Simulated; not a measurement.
# TiZnO3: one candidate structure, part 3 of 3

Where does TiZnO3 go from the start given, structure listed in a database for this formula (R-3, No. 148)?

DFT PBEsol, scalar-relativistic, plane waves, PAW. Earlier steps stand in the parts before.

**4. Relaxing cell and atoms**

input.yaml

```yaml
crystal:
  lattice:
    - [2.5303097496, 1.4608750151, 4.6114999862]
    - [-2.5303097496, 1.4608750151, 4.6114999862]
    - [0.0, -2.9217500301, 4.6114999862]
  atoms:
    - { symbol: Ti, position: [0.854297875, 0.854297875, 0.854297875] }
    - { symbol: Ti, position: [0.145702125, 0.145702125, 0.145702125] }
    - { symbol: Zn, position: [0.6394968893, 0.6394968893, 0.6394968893] }
    - { symbol: Zn, position: [0.3605031107, 0.3605031107, 0.3605031107] }
    - { symbol: O, position: [0.9498362733, 0.2252084041, 0.5626038102] }
    - { symbol: O, position: [0.2252084041, 0.5626038102, 0.9498362733] }
    - { symbol: O, position: [0.5626038102, 0.9498362733, 0.2252084041] }
    - { symbol: O, position: [0.0501637267, 0.7747915959, 0.4373961898] }
    - { symbol: O, position: [0.4373961898, 0.0501637267, 0.7747915959] }
    - { symbol: O, position: [0.7747915959, 0.4373961898, 0.0501637267] }
basis:
  ecutwfc: 420
kpoints:
  mp_grid: { grid: [6, 6, 6] }
hamiltonian:
  xc: pbesol
scf:
  occupations: { method: gaussian, width: 0.02 }
output:
  forces: true
  stress: true
  eigenvalues: true
relax:
  adjacent_minimum: "off"
  f_tol: 0.01
  max_steps: 80
  cell: { stress_tol: 0.05 }
```

Command:

```
$ dft run input.yaml --threads 1 --pin off --max-ram 2560MiB --backend cpu --events-out ev --progress --plain --runs-dir out
```

Standard output:

```text
Warning: RAYON_NUM_THREADS=1 ignored (pool sized by the plan → 1); use --threads N
Engine: dft, aarch64-unknown-linux-gnu
Pseudopotentials: kind: paw
Pseudopotential: Ti, paw, valence charge 12, recommended cutoff 420 eV (normal), Ti.paw
Pseudopotential: Zn, paw, valence charge 12, recommended cutoff 420 eV (normal), Zn.paw
Pseudopotential: O, paw, valence charge 6, recommended cutoff 420 eV (normal), O.paw
Functional definition: PBEsol
  exchange = pbesol_x
  correlation = pbesol_c
Crystal: 10 atoms, lattice volume = 102.278 Å³
Basis set: ecut = 420 eV, 2019 PW (Γ), exchange–correlation on 80×80×80 points (8 copies of the dense FFT grid, shifted against one another)
Bands: 52, of which v1, the nominal top of the filled ones, is band 42 counted from 1 (41 counted from 0)
Symmetry: 6 space group operations
Space group: R-3 (ITA 148), of the structure as read, at distance tolerance 4.7e-5 Å
k-points: 40 of 216
Non-local potential: Ti, projectors of the file, l = 0: 3, l = 1: 2, l = 2: 3, l = 3: 1
Non-local potential: Zn, projectors of the file, l = 0: 2, l = 1: 2, l = 2: 3, l = 3: 1
Non-local potential: O, projectors of the file, l = 0: 2, l = 1: 2, l = 2: 1
PAW form: soft (Blöchl's): semilocal exchange-correlation on the pseudo side does not see the compensation charge
PAW frozen core: Ti, regenerated for the run's functional, and the local potential with it (the file was generated under x = pbe(κ = 0.804, μ = 0.2195149727645171), c = pbe(β = 0.06672455060314922))
PAW frozen core: Zn, regenerated for the run's functional, and the local potential with it (the file was generated under x = pbe(κ = 0.804, μ = 0.2195149727645171), c = pbe(β = 0.06672455060314922))
PAW frozen core: O, regenerated for the run's functional, and the local potential with it (the file was generated under x = pbe(κ = 0.804, μ = 0.2195149727645171), c = pbe(β = 0.06672455060314922))
PAW one-centre angular grid: Ti, 590 points (default); XC on 64 Gauss nodes
PAW one-centre angular grid: Zn, 590 points (default); XC on 64 Gauss nodes
PAW one-centre angular grid: O, 110 points (default); XC on 64 Gauss nodes
Initial density: superposition of atomic densities (neutral atoms: chi_scale 0, normalization atom), corrected by the library's trained network
Initial wavefunctions: pseudopotential atomic-orbital guess
Functional: x = pbesol(κ = 0.804, μ = 0.12345679012345678), c = pbesol(β = 0.046)
SCF iter   1: F=—  HF=-14884.014822 eV  |F-HF|=—  |Δ(HF+E_count)|=         —  Δρ=1.99e-2  dr2=3.45e-1  ethr=1.77e-3  ⟨swp⟩=6.4  Hψ=8285  notcnv=0
preconditioner: auto → Resta (q_TF=auto, 2.640 Å⁻¹)  ε∞=6.4  [insulator: Δε(μ)=2.960 eV  Ē_g=14.124 eV  σ=0.020 eV  W_gap=1.00  n_scr=26 (ndim 8)  ℏωp=32.8 eV  f_vac=0.014  D(μ)=0.00/eV (n_scr^D=0)  ε∞_Penn≈6.4]
SCF iter   2: F=—  HF=-14883.953955 eV  |F-HF|=—  |Δ(HF+E_count)|=   6.09e-2  Δρ=8.58e-3  dr2=8.16e-2  ethr=4.11e-4  ⟨swp⟩=2.4  Hψ=3825  notcnv=0  defer=158
SCF iter   3: F=—  HF=-14883.940129 eV  |F-HF|=—  |Δ(HF+E_count)|=   1.38e-2  Δρ=2.37e-3  dr2=4.69e-3  ethr=9.71e-5  ⟨swp⟩=2.3  Hψ=3293  notcnv=0  defer=158
SCF iter   4: F=—  HF=-14883.939364 eV  |F-HF|=—  |Δ(HF+E_count)|=   7.65e-4  Δρ=6.75e-4  dr2=2.94e-4  ethr=5.58e-6  ⟨swp⟩=2.0  Hψ=3613  notcnv=0  defer=158
SCF iter   5: F=—  HF=-14883.939411 eV  |F-HF|=—  |Δ(HF+E_count)|=   4.75e-5  Δρ=2.46e-4  dr2=4.32e-5  ethr=3.50e-7  ⟨swp⟩=2.0  Hψ=3040  notcnv=0  defer=158
SCF iter   6: F=—  HF=-14883.939390 eV  |F-HF|=—  |Δ(HF+E_count)|=   2.08e-5  Δρ=9.08e-5  dr2=6.94e-6  ethr=5.14e-8  ⟨swp⟩=2.0  Hψ=3046  notcnv=0  defer=158
SCF iter   7: F=—  HF=-14883.939393 eV  |F-HF|=—  |Δ(HF+E_count)|=   2.75e-6  Δρ=5.71e-5  dr2=3.85e-6  ethr=8.26e-9  ⟨swp⟩=2.0  Hψ=3600  notcnv=0  defer=158
SCF iter   8: F=—  HF=-14883.939393 eV  |F-HF|=—  |Δ(HF+E_count)|=   5.48e-7  Δρ=1.56e-5  dr2=2.87e-7  ethr=4.58e-9  ⟨swp⟩=2.6  Hψ=3277  notcnv=0  defer=158
SCF iter   9: F=-14883.939393 eV  HF=-14883.939393 eV  |F-HF|=1.13e-8  |Δ(HF+E_count)|=   2.33e-8  Δρ=3.63e-6  dr2=1.95e-8  ethr=1.19e-10  ⟨swp⟩=9.0  Hψ=8430  notcnv=0
SCF 1 converged in 9 iterations: F = -14883.939393 eV  dr2 = 1.95e-8
relax step   1: F+E_penalty+E_count = -14883.93939256 eV  Δ(F+E_penalty+E_count) = +0.000e0 eV  max|allowed force component| = 3.879e-2 eV/Å  Δτ_max = 0.0000 Å  P = -0.090 GPa  Ω = 102.278 Å³  (9 SCF iters, dr2 threshold 1.00e-7 eV, accepted)
Crystal: 10 atoms, lattice volume = 102.238 Å³
Initial density: handed on by an earlier stage of this run
Initial wavefunctions: those handed on with the density
iter 1 solved again at ethr=2.08e-8 eV; its pass at ethr=3.10e-3 eV (dr2=1.75e-5 eV) is discarded
SCF iter   1: F=—  HF=-14883.939749 eV  |F-HF|=—  |Δ(HF+E_count)|=         —  Δρ=1.69e-4  dr2=2.00e-5  ethr=2.08e-8  ⟨swp⟩=2.3  Hψ=9108  notcnv=0
preconditioner: auto → Resta (q_TF=auto, 2.640 Å⁻¹)  ε∞=6.4  [insulator: Δε(μ)=3.131 eV  Ē_g=14.197 eV  σ=0.020 eV  W_gap=1.00  n_scr=26 (ndim 8)  ℏωp=32.8 eV  f_vac=0.014  D(μ)=0.00/eV (n_scr^D=0)  ε∞_Penn≈6.4]
SCF iter   2: F=—  HF=-14883.939749 eV  |F-HF|=—  |Δ(HF+E_count)|=   4.72e-7  Δρ=9.32e-5  dr2=5.47e-6  ethr=2.08e-8  ⟨swp⟩=2.7  Hψ=3657  notcnv=0
SCF iter   3: F=—  HF=-14883.939748 eV  |F-HF|=—  |Δ(HF+E_count)|=   7.48e-7  Δρ=4.91e-5  dr2=1.81e-6  ethr=6.51e-9  ⟨swp⟩=2.8  Hψ=3716  notcnv=0
SCF iter   4: F=-14883.939748 eV  HF=-14883.939748 eV  |F-HF|=8.58e-9  |Δ(HF+E_count)|=   2.78e-7  Δρ=7.91e-6  dr2=6.25e-8  ethr=1.12e-10  ⟨swp⟩=3.1  Hψ=8745  notcnv=0
SCF 2 converged in 4 iterations: F = -14883.939748 eV  dr2 = 6.25e-8
relax step   2: F+E_penalty+E_count = -14883.93974778 eV  Δ(F+E_penalty+E_count) = -3.552e-4 eV  max|allowed force component| = 3.195e-2 eV/Å  Δτ_max = 0.0011 Å  P = -0.042 GPa  Ω = 102.238 Å³  energy of the carried Pulay correction = +2.044e-4 eV  (4 SCF iters, dr2 threshold 9.41e-8 eV, accepted)
Crystal: 10 atoms, lattice volume = 102.194 Å³
iter 1 solved again at ethr=9.35e-8 eV; its pass at ethr=3.10e-3 eV (dr2=7.85e-5 eV) is discarded
SCF iter   1: F=—  HF=-14883.940127 eV  |F-HF|=—  |Δ(HF+E_count)|=         —  Δρ=2.94e-4  dr2=8.12e-5  ethr=9.35e-8  ⟨swp⟩=1.9  Hψ=7433  notcnv=0
preconditioner: auto → Resta (q_TF=auto, 2.641 Å⁻¹)  ε∞=6.4  [insulator: Δε(μ)=3.127 eV  Ē_g=14.195 eV  σ=0.020 eV  W_gap=1.00  n_scr=26 (ndim 8)  ℏωp=32.9 eV  f_vac=0.014  D(μ)=0.00/eV (n_scr^D=0)  ε∞_Penn≈6.4]
SCF iter   2: F=—  HF=-14883.940124 eV  |F-HF|=—  |Δ(HF+E_count)|=   3.10e-6  Δρ=1.65e-4  dr2=2.30e-5  ethr=9.35e-8  ⟨swp⟩=2.8  Hψ=3758  notcnv=0
SCF iter   3: F=—  HF=-14883.940112 eV  |F-HF|=—  |Δ(HF+E_count)|=   1.15e-5  Δρ=8.42e-5  dr2=7.21e-6  ethr=2.74e-8  ⟨swp⟩=2.6  Hψ=3625  notcnv=0
SCF iter   4: F=—  HF=-14883.940110 eV  |F-HF|=—  |Δ(HF+E_count)|=   1.91e-6  Δρ=1.84e-5  dr2=4.81e-7  ethr=8.58e-9  ⟨swp⟩=2.9  Hψ=3762  notcnv=0
SCF iter   5: F=-14883.940110 eV  HF=-14883.940110 eV  |F-HF|=3.64e-8  |Δ(HF+E_count)|=   1.26e-7  Δρ=5.25e-6  dr2=3.39e-8  ethr=7.60e-11  ⟨swp⟩=3.0  Hψ=8314  notcnv=0
SCF 3 converged in 5 iterations: F = -14883.940110 eV  dr2 = 3.39e-8
relax step   3: F+E_penalty+E_count = -14883.94011027 eV  Δ(F+E_penalty+E_count) = -3.625e-4 eV  max|allowed force component| = 1.090e-2 eV/Å  Δτ_max = 0.0017 Å  P = +0.002 GPa  Ω = 102.194 Å³  energy of the carried Pulay correction = +4.335e-4 eV  (5 SCF iters, dr2 threshold 6.38e-8 eV, accepted)
Crystal: 10 atoms, lattice volume = 102.185 Å³
iter 1 solved again at ethr=1.51e-8 eV; its pass at ethr=3.10e-3 eV (dr2=1.26e-5 eV) is discarded
SCF iter   1: F=—  HF=-14883.940190 eV  |F-HF|=—  |Δ(HF+E_count)|=         —  Δρ=1.60e-4  dr2=1.30e-5  ethr=1.51e-8  ⟨swp⟩=2.4  Hψ=8001  notcnv=0
preconditioner: auto → Resta (q_TF=auto, 2.641 Å⁻¹)  ε∞=6.4  [insulator: Δε(μ)=3.125 eV  Ē_g=14.195 eV  σ=0.020 eV  W_gap=1.00  n_scr=26 (ndim 8)  ℏωp=32.9 eV  f_vac=0.014  D(μ)=0.00/eV (n_scr^D=0)  ε∞_Penn≈6.4]
SCF iter   2: F=—  HF=-14883.940183 eV  |F-HF|=—  |Δ(HF+E_count)|=   7.34e-6  Δρ=8.08e-5  dr2=3.66e-6  ethr=1.51e-8  ⟨swp⟩=2.0  Hψ=3200  notcnv=0
SCF iter   3: F=—  HF=-14883.940184 eV  |F-HF|=—  |Δ(HF+E_count)|=   8.51e-7  Δρ=4.25e-5  dr2=1.87e-6  ethr=4.36e-9  ⟨swp⟩=2.0  Hψ=3200  notcnv=0
SCF iter   4: F=—  HF=-14883.940184 eV  |F-HF|=—  |Δ(HF+E_count)|=   3.23e-7  Δρ=6.66e-6  dr2=4.66e-8  ethr=2.23e-9  ⟨swp⟩=2.7  Hψ=3698  notcnv=0
SCF iter   5: F=-14883.940184 eV  HF=-14883.940184 eV  |F-HF|=1.35e-9  |Δ(HF+E_count)|=   2.96e-9  Δρ=1.44e-6  dr2=2.05e-9  ethr=8.83e-12  ⟨swp⟩=4.3  Hψ=7197  notcnv=0
SCF 4 converged in 5 iterations: F = -14883.940184 eV  dr2 = 2.05e-9
relax step   4: F+E_penalty+E_count = -14883.94018366 eV  Δ(F+E_penalty+E_count) = -7.339e-5 eV  max|allowed force component| = 6.057e-3 eV/Å  Δτ_max = 0.0010 Å  P = +0.032 GPa  Ω = 102.185 Å³  energy of the carried Pulay correction = +4.825e-4 eV  (5 SCF iters, dr2 threshold 7.42e-9 eV, accepted)
Initial wavefunctions: pseudopotential atomic-orbital guess (no wavefunctions were taken with the density)
iter 1 solved again at ethr=6.04e-8 eV; its pass at ethr=3.10e-3 eV (dr2=5.08e-5 eV) is discarded
SCF iter   1: F=—  HF=-14883.939776 eV  |F-HF|=—  |Δ(HF+E_count)|=         —  Δρ=8.09e-6  dr2=1.16e-8  ethr=6.04e-8  ⟨swp⟩=3.0  Hψ=13104  notcnv=0
SCF iter   2: F=—  HF=-14883.939777 eV  |F-HF|=—  |Δ(HF+E_count)|=   1.13e-6  Δρ=4.27e-6  dr2=5.15e-9  ethr=1.38e-11  ⟨swp⟩=3.1  Hψ=4390  notcnv=0
SCF iter   3: F=—  HF=-14883.939777 eV  |F-HF|=—  |Δ(HF+E_count)|=   2.75e-9  Δρ=1.91e-6  dr2=1.03e-9  ethr=6.13e-12  ⟨swp⟩=2.3  Hψ=2961  notcnv=0
SCF iter   4: F=—  HF=-14883.939777 eV  |F-HF|=—  |Δ(HF+E_count)|=  7.37e-10  Δρ=3.99e-7  dr2=1.63e-10  ethr=1.23e-12  ⟨swp⟩=2.0  Hψ=3200  notcnv=0
SCF iter   5: F=-14883.939777 eV  HF=-14883.939777 eV  |F-HF|=2.91e-11  |Δ(HF+E_count)|=  3.64e-12  Δρ=1.80e-7  dr2=4.67e-11  ethr=1.00e-12  ⟨swp⟩=4.2  Hψ=6962  notcnv=0
SCF 5 converged in 5 iterations: F = -14883.939777 eV  dr2 = 4.67e-11
relax step   5: F+E_penalty+E_count = -14883.93977729 eV  Δ(F+E_penalty+E_count) = +4.064e-4 eV  max|allowed force component| = 6.109e-3 eV/Å  Δτ_max = 0.0000 Å  P = +0.025 GPa  Ω = 102.185 Å³  stress off target by 3.10e-2 GPa  SCF on the basis re-selected at this cell (its energy is not comparable with the rows above)  (5 SCF iters)
basis re-selected at this cell: Δ(F+E_penalty+E_count) = +4.064e-4 eV, ΔP = -0.008 GPa vs the last step (what re-selecting the basis moved, of the pressure what is left beyond the Pulay correction that the steps carried, after the strain that the cell walked since its last selection, with what the two solves' SCF thresholds leave and, on support functions, any second-order correction that the steps lacked; it is no measure of the basis error at this ecutwfc). This SCF's stress stands 3.10e-2 GPa from its target on what of the cell is left free (relax.cell.stress_tol is 5.00e-2 GPa) and its largest allowed force component is 6.11e-3 eV/Å (relax.f_tol is 1.00e-2 eV/Å): within both
SCF converged after 5 iterations
Free energy (F): -14883.939777 eV
Harris-Foulkes:  -14883.939777 eV  (|F-HF|=2.91e-11)
Internal energy: -14883.939777 eV  (E = F + TS)
E sigma→0 (E₀):  -14883.939777 eV
Fermi energy:    10.312817 eV
--- Per-component energies (eV) ---
  E_band       = -241.600673
  E_kinetic    = 1858.721970
  E_local      = -6655.133661  (includes V_loc(G=0)·N_el)
  E_nonlocal   = 1542.444552
  E_hartree    = 2641.244389
  E_xc         = -902.566117
  E_vxc        = -910.392660  (∫ρ·V_xc dr)
  E_paw        = -6547.939762  (= ΣΔE_a)
  E_vpaw       = -1359.743662  (= ΣTr[D̂ρ^β])
  E_aug_tail   = 0.014044  (compensation charges beyond the density's cutoff)
  E_ewald      = -6822.810397
  E_core_change = 2.085206  (= ΣΔE_core)
  E_smearing   = -0.000000  (= −TS)
  E_closure    = -0.000000  (closes the sum)
  Σ components = -14883.939777   (vs F -14883.939777, Δ=0.00e0)
--- Forces (eV/Å), atoms counted from 1 ---
  atom   1  Ti     0.00000000    -0.00000000    -0.00369620
  atom   2  Ti    -0.00000000     0.00000000     0.00369620
  atom   3  Zn     0.00000000    -0.00000000    -0.00610882
  atom   4  Zn    -0.00000000     0.00000000     0.00610882
  atom   5  O     -0.00028680    -0.00071226     0.00257714
  atom   6  O     -0.00047343     0.00060451     0.00257714
  atom   7  O      0.00076024     0.00010775     0.00257714
  atom   8  O      0.00028680     0.00071226    -0.00257714
  atom   9  O     -0.00076024    -0.00010775    -0.00257714
  atom  10  O      0.00047343    -0.00060451    -0.00257714
  max |Σ_I F_I| component: 9.22e-18 eV/Å
--- Stress (GPa, compression-positive) ---
        0.031048      -0.000000      -0.000000
        0.000000       0.031048      -0.000000
       -0.000000      -0.000000       0.012060
  P = ⅓ Tr σ = 0.0247 GPa (0.247 kbar)
--- Band table (eV; the first three rows and the last of 40) ---
  k-point 0: bands = ["-47.0131", "-46.9550", "-23.5811", "-23.5811", "-23.4219", "-23.3246", "-23.3098", "-23.3098", "-9.0546", "-7.5647", "-7.5647", "-7.3804", "-7.3261", "-7.3261", "3.0211", "3.7213", "3.7213", "3.7778", "3.7778", "4.1193", "4.3213", "4.3213", "4.3429", "4.3429", "4.5498", "5.1465", "5.3322", "5.3322", "5.7400", "5.8269", "5.8269", "6.3219", "6.3219", "6.6001", "6.8194", "7.3527", "7.3527", "8.2767", "8.2878", "8.2878", "8.5943", "8.5943", "12.2118", "12.6333", "12.6333", "12.6826", "12.8620", "12.8620", "13.6983", "15.0983", "15.0983", "15.3961"]
  k-point 1: bands = ["-47.0097", "-46.9584", "-23.5886", "-23.5723", "-23.4125", "-23.3508", "-23.3078", "-23.2977", "-8.9368", "-7.6201", "-7.5809", "-7.4517", "-7.3639", "-7.2838", "3.0832", "3.7108", "3.7558", "3.8083", "3.8474", "3.9120", "4.2229", "4.3080", "4.3486", "4.4463", "4.5511", "4.9850", "5.0691", "5.4771", "5.5752", "5.8682", "6.1202", "6.2801", "6.3893", "6.7863", "7.1191", "7.3652", "7.5406", "7.7910", "8.1596", "8.3756", "8.4484", "8.7024", "12.1286", "12.4176", "12.6331", "12.7886", "12.8634", "12.8810", "14.1828", "14.9474", "15.0858", "15.3173"]
  k-point 2: bands = ["-47.0009", "-46.9673", "-23.6023", "-23.5503", "-23.3946", "-23.3870", "-23.3126", "-23.2857", "-8.6201", "-7.7517", "-7.7106", "-7.5707", "-7.3702", "-7.2572", "3.2074", "3.6023", "3.7621", "3.8043", "3.8588", "4.0053", "4.1487", "4.2857", "4.3219", "4.4269", "4.5838", "4.8345", "4.8993", "5.4100", "5.6925", "5.9554", "6.0608", "6.2857", "6.6059", "6.8076", "7.1623", "7.5178", "7.6495", "7.8267", "8.0836", "8.3282", "8.4435", "8.6441", "12.0117", "12.1591", "12.5305", "12.7061", "12.9482", "13.0340", "14.6076", "14.9400", "15.0226", "15.3021"]
  k-point 39: bands = ["-47.0129", "-46.9552", "-23.5822", "-23.5822", "-23.4290", "-23.3200", "-23.3090", "-23.3090", "-8.4925", "-8.0711", "-7.5450", "-7.5450", "-7.3432", "-7.3432", "3.7854", "3.8810", "3.8810", "3.9341", "3.9631", "3.9631", "4.1357", "4.1357", "4.1482", "4.1482", "4.8554", "4.9909", "5.3962", "5.3962", "5.9090", "5.9090", "6.0002", "6.0301", "6.5427", "6.5427", "6.9873", "6.9873", "7.0532", "7.1300", "8.2896", "8.2896", "8.5233", "8.5233", "12.2434", "12.5387", "12.5387", "12.6518", "12.9972", "12.9972", "14.9679", "14.9679", "15.2916", "15.2916"]
--- Relaxed structure (4 steps of the walk, 4 accepted, 1 SCFs on fresh bases) ---
  F+E_penalty+E_count = -14883.93977729 eV   max|allowed force component| = 6.109e-3 eV/Å   (the final SCF, on the basis selected at the relaxed cell)
  cell:  # Å, volume = 102.1849 Å³
    - [2.5300990303315056, 1.4607533562549602, 4.608089639384247]
    - [-2.5300990303315056, 1.4607533562549602, 4.608089639384247]
    - [-1.65943766561044e-20, -2.9215067124599576, 4.608089639400086]
  atoms:
    - { symbol: Ti, position: [0.8540556632157246, 0.8540556632157246, 0.8540556632157242] }
    - { symbol: Ti, position: [0.14594433678427554, 0.14594433678427554, 0.1459443367842755] }
    - { symbol: Zn, position: [0.6394493917030403, 0.6394493917030403, 0.6394493917030402] }
    - { symbol: Zn, position: [0.3605506082969596, 0.3605506082969596, 0.36055060829695945] }
    - { symbol: O, position: [0.9494677201944821, 0.2255646796174589, 0.5624167349254134] }
    - { symbol: O, position: [0.22556467961745896, 0.5624167349254137, 0.9494677201944821] }
    - { symbol: O, position: [0.5624167349254137, 0.9494677201944822, 0.2255646796174589] }
    - { symbol: O, position: [0.05053227980551783, 0.7744353203825411, 0.4375832650745864] }
    - { symbol: O, position: [0.43758326507458656, 0.05053227980551794, 0.774435320382541] }
    - { symbol: O, position: [0.7744353203825411, 0.4375832650745865, 0.05053227980551783] }
```

It took 84 s on 1 thread of Arm Neoverse V1, shared host; peak memory 0.48 GiB.

Step by step:

| step | E - E(step 1) (eV/cell) | largest force component (eV/Å) | pressure (GPa) | volume (Å³) |
| --- | --- | --- | --- | --- |
| 1 | 0.0000 | 0.0388 | -0.09 | 102.28 |
| 2 | -0.0004 | 0.0320 | -0.04 | 102.24 |
| 3 | -0.0007 | 0.0109 | 0.00 | 102.19 |
| 4 | -0.0008 | 0.0061 | 0.03 | 102.18 |
| 5 | -0.0004 | 0.0061 | 0.02 | 102.18 |

Step 1 is the start. Step 5 repeats the geometry before it on a plane-wave basis chosen anew for that cell, so its energy need not be comparable with the rows above.

Lengths and angles in the start's conventional setting:

|  | before | after | change |
| --- | --- | --- | --- |
| a (Å) | 5.061 | 5.060 | 0.0 % |
| b (Å) | 5.061 | 5.060 | 0.0 % |
| c (Å) | 13.834 | 13.824 | -0.1 % |
| volume (Å³/atom) | 10.23 | 10.22 | -0.1 % |
| shortest distance (Å) | 1.867 | 1.869 | +0.1 % |
| space group (0.01 Å) | R-3 | R-3 | same |

Forces and stress were held to the start's 6 operations: a distortion of lower symmetry was not tested.

**5. Results**

The summary covers parts 1 to 3. Changes of volume or cell count from the first structure of part 1.

Formation energies count from the elements, computed with the same settings in runs not shown here.

| quantity | value |
| --- | --- |
| cell (conventional) | a = 5.060 Å, b = 5.060 Å, c = 13.824 Å, α = 90.00°, β = 90.00°, γ = 120.00° |
| space group | R-3 (No. 148) |
| volume | 10.22 Å³/atom |
| gap on the mesh | 3.13 eV |
| formation energy from the elements | -2.464 eV/atom |

The space group stayed R-3, and from the first guess the volume went from 10.70 to 10.22 Å³/atom. With -2.46 eV/atom it lies under the elements, which doesn't yet make it stable against other compounds of them.

These are semilocal Kohn-Sham gaps, which aren't the measured quantity. Such gaps usually fall short of the measured ones.
